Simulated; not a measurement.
A plane-wave DFT run (scalar-relativistic PAW potentials unless the input names others): input and command.

```yaml
crystal:
  lattice:
    - [3.1722208052, 0.0, 0.0]
    - [-1.5861104026, 2.7472238038, 0.0]
    - [0.0, 0.0, 5.1427755777]
  atoms:
    - { symbol: Al, position: [0.0, 0.0, 0.9992953876] }
    - { symbol: Ga, position: [0.6666666667, 0.3333333333, 0.4972710444] }
    - { symbol: "N", position: [0.5972399021, 0.298619951, 0.0999614051] }
    - { symbol: "N", position: [0.0, 0.0, 0.6281701485] }
basis:
  ecutwfc: 420
  precision: f64
kpoints:
  mp_grid: { grid: [12, 12, 6] }
hamiltonian:
  xc: pbe
scf:
  occupations: { method: gaussian, width: 0.05 }
  eigensolver: { kind: davidson }
  algorithm: direct_min
output:
  forces: true
  eigenvalues: true
  stress: true
```

```bash
dft run input.yaml --threads 1 --pin off --max-ram 2560MiB --backend cpu --events-out ev --progress --plain --runs-dir out
```

Abridged log:
```
Basis set: ecut = 420 eV, 881 PW (Γ), exchange–correlation on 48×48×72 points (8 copies of the dense FFT grid, shifted against one another)
Bands: 17, of which v1, the nominal top of the filled ones, is band 13 counted from 1 (12 counted from 0)
Symmetry: 2 space group operations
k-points: 242 of 864 (time reversal used)
SCF iter   1: F=—  HF=-5091.757801 eV  |F-HF|=—  |Δ(HF+E_count)|=         —  Δρ=1.88e-3  dr2=2.83e-3  ethr=1.77e-3  ⟨swp⟩=10.4  Hψ=20977  notcnv=0
SCF iter   2: F=—  HF=-5091.758254 eV  |F-HF|=—  |Δ(HF+E_count)|=   4.54e-4  Δρ=8.86e-4  dr2=5.96e-4  ethr=1.09e-5  ⟨swp⟩=4.9  Hψ=13067  notcnv=0  defer=43
SCF iter   3: F=—  HF=-5091.758070 eV  |F-HF|=—  |Δ(HF+E_count)|=   1.84e-4  Δρ=2.65e-4  dr2=4.52e-5  ethr=1.30e-7  ⟨swp⟩=4.0  Hψ=18544  notcnv=0  defer=3
SCF iter   4: F=—  HF=-5091.758049 eV  |F-HF|=—  |Δ(HF+E_count)|=   2.11e-5  Δρ=8.23e-5  dr2=2.63e-6  ethr=4.22e-8  ⟨swp⟩=3.1  Hψ=9886  notcnv=0  defer=3
SCF iter   5: F=—  HF=-5091.758049 eV  |F-HF|=—  |Δ(HF+E_count)|=   7.51e-7  Δρ=2.61e-5  dr2=3.43e-7  ethr=2.45e-9  ⟨swp⟩=4.0  Hψ=10780  notcnv=0  defer=2
SCF iter   6: F=-5091.758049 eV  HF=-5091.758049 eV  |F-HF|=1.47e-8  |Δ(HF+E_count)|=   9.12e-8  Δρ=4.52e-6  dr2=6.05e-9  ethr=3.19e-10  ⟨swp⟩=3.3  Hψ=9918  notcnv=0  defer=1
SCF 1 converged in 6 iterations: F = -5091.758049 eV  dr2 = 6.05e-9
  Residual-converged pass: ⟨swp⟩=3.0  Hψ=8541  notcnv=0  max |occ|·‖R‖ = 6.6e-6 eV (tolerance 6.7e-6 eV) dr2=6.07e-9  dr2_onsite=1.03e-8  max |Δocc| = 1.3e-310
SCF converged after 6 iterations
Stability not checked: this state was not tested for a lower state beside it, because a direct minimisation reached the state, and no test of it is asked (direct_minimisation; see scf.lower_state_search)
Free energy (F): -5091.758049 eV
Harris-Foulkes:  -5091.758049 eV  (|F-HF|=1.47e-8)
Internal energy: -5091.758049 eV  (E = F + TS)
E sigma→0 (E₀):  -5091.758049 eV
Fermi energy:    9.503474 eV
--- Forces (eV/Å), atoms counted from 1 ---
  atom   1  Al    -3.21604428    -1.85678403    -0.87227840
  atom   2  Ga    -0.21350854    -0.12326921    -0.27505559
  atom   3  N      3.55472386     2.05232078     1.52315982
  atom   4  N     -0.12518001    -0.07227271    -0.37582412
--- Stress (GPa, compression-positive) ---
        9.042837       7.533288       4.356997
        7.533288       0.344145       2.515513
        4.357005       2.515518      -0.573440
  P = ⅓ Tr σ = 2.9378 GPa (29.378 kbar)
```

Apart from outputs and empty bands, the input differs from a reference run on usual settings in scf.eigensolver.kind: not typed → "davidson"; basis.precision: not typed → "f64"; scf.algorithm: not typed → "direct_min". The reference, at the same geometry (not necessarily relaxed), gave pressure 2.94 GPa, largest force 4.378 eV/Å, gap on the mesh 2.65 eV. This run converged in 6 SCF iterations (reference: 6) with an energy at zero smearing within 0.01 meV/atom of the reference's, pressure 2.94 GPa, largest force 4.378 eV/Å, gap on the mesh 2.65 eV.

The run took 20 s on 1 thread of Intel(R) Xeon(R) 6975P-C (Granite Rapids), on a shared host, peak memory 0.71 GiB.